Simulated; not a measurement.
## An input for LiTaO3

```yaml
crystal:
  lattice:
    - [2.577, 1.4878316437, 4.5943333333]
    - [-2.577, 1.4878316437, 4.5943333333]
    - [0.0, -2.9756632874, 4.5943333333]
  atoms:
    - { symbol: Li, position: [0.2823594399, 0.2823594399, 0.2823594399] }
    - { symbol: Li, position: [0.7823594399, 0.7823594399, 0.7823594399] }
    - { symbol: Ta, position: [0.0004189284, 0.0004189284, 0.0004189284] }
    - { symbol: Ta, position: [0.5004189284, 0.5004189284, 0.5004189284] }
    - { symbol: O, position: [0.1148270855, 0.3680082967, 0.7254862496] }
    - { symbol: O, position: [0.7254862496, 0.1148270855, 0.3680082967] }
    - { symbol: O, position: [0.3680082967, 0.7254862496, 0.1148270855] }
    - { symbol: O, position: [0.2254862496, 0.8680082967, 0.6148270855] }
    - { symbol: O, position: [0.8680082967, 0.6148270855, 0.2254862496] }
    - { symbol: O, position: [0.6148270855, 0.2254862496, 0.8680082967] }
kpoints:
  mp_grid: { grid: [5, 5, 5] }
scf:
  max_iter: 100
hamiltonian:
  xc: pbe
  pseudopotentials: { kind: paw, frozen_core: stored }
output:
  forces: true
  stress: true
  populations: true
  efg: { quadrupole_moments_barn: { Li: -0.0401, Ta: 3.17, O: -0.02558 } }
```

```sh
dft run input.yaml --threads 1 --pin off --max-ram 3072MiB --backend cpu --events-out ev --progress --plain --runs-dir out
```

Q: Does this calculation finish, and if not, why?

A: The input was rejected before any iteration. The input holds no occupation method. The program says:

```
Error: YAML parse error: `scf.occupations.method` is required: fixed only where the cell keeps a band gap throughout the run, explicit beside scf.occupations.values (under evaluate: without them), else a smearing such as fermi_dirac (scf.occupations.width is optional; its entry in the input reference gives the default)
```

Against a sound input the change was `scf.occupations`: {method: fermi_dirac, width: 0.02} → not typed; `scf.max_iter`: not typed → 100.

With the sound settings the run converges and gives V_zz (10²¹ V/m²) Li 0.094 (η 0.00), Ta 4.42 (η 0.00), O 2.14 (η 0.72). These hold for the positions as typed, which a relaxation reached. Without spin–orbit coupling the gradients at and beside Ta can be off by some per cent, at some sites by more.
